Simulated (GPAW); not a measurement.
SnS2: dielectric tensor with PBEsol

Crystal: SnS2.

```xyz
6
Lattice="3.6758 0.0000 0.0000 -1.8379 3.1834 0.0000 0.0000 0.0000 12.3389" Properties=species:S:1:pos:R:3 pbc="T T T"
Sn    1.8379    1.0611    1.5425
Sn    0.0000    2.1223    7.7120
S     0.0000    0.0000    6.2508
S     0.0000    0.0000    0.0813
S     0.0000    2.1223    3.0034
S     1.8379    1.0611    9.1728
```

Measurements of this composition are mostly on another form, of space group No. 164.

| Quantity | Value |
| --- | --- |
| Program | GPAW 26.7.0 |
| Task | dielectric tensor |
| Functional | PBEsol |
| Potentials or basis | PAW data sets generated in the run's folder for this functional |
| Cutoff | 450 eV |
| Basis | pw |
| k mesh | 7 × 7 × 2 |
| Occupations | fermi-dirac, width 0.001 eV |
| Spin | no spin polarisation |
| Response ecut | 80 eV |
| Maxiter | 150 |
| Response k mesh | 12 × 12 × 3 |
| Response bands | 74 |
| Kernels | ["RPA", "LR0.1", "ALDA"] |
| Coarser k mesh | 8 × 8 × 2 |

```json
{
 "Band gap on the k mesh": "1.43 eV, indirect (least direct gap 1.64 eV)",
 "Electronic dielectric tensor (diagonal)": "7.60, 7.60, 4.65"
}
```

Electronic dielectric tensor:
```
7.60 0.00 0.00
0.00 7.60 0.00
0.00 0.00 4.65
```

Run time: 12 min on 1 thread of AMD EPYC 7R43 64-Core Processor (Zen 3), on a shared host, peak memory 2.4 GiB.

Caveat: the long-wavelength limit can be off by a per cent or two; spin-orbit coupling is left out, which moves the levels of the heavy elements; an odd mesh through Γ misses points on the zone boundary, where band edges often lie.
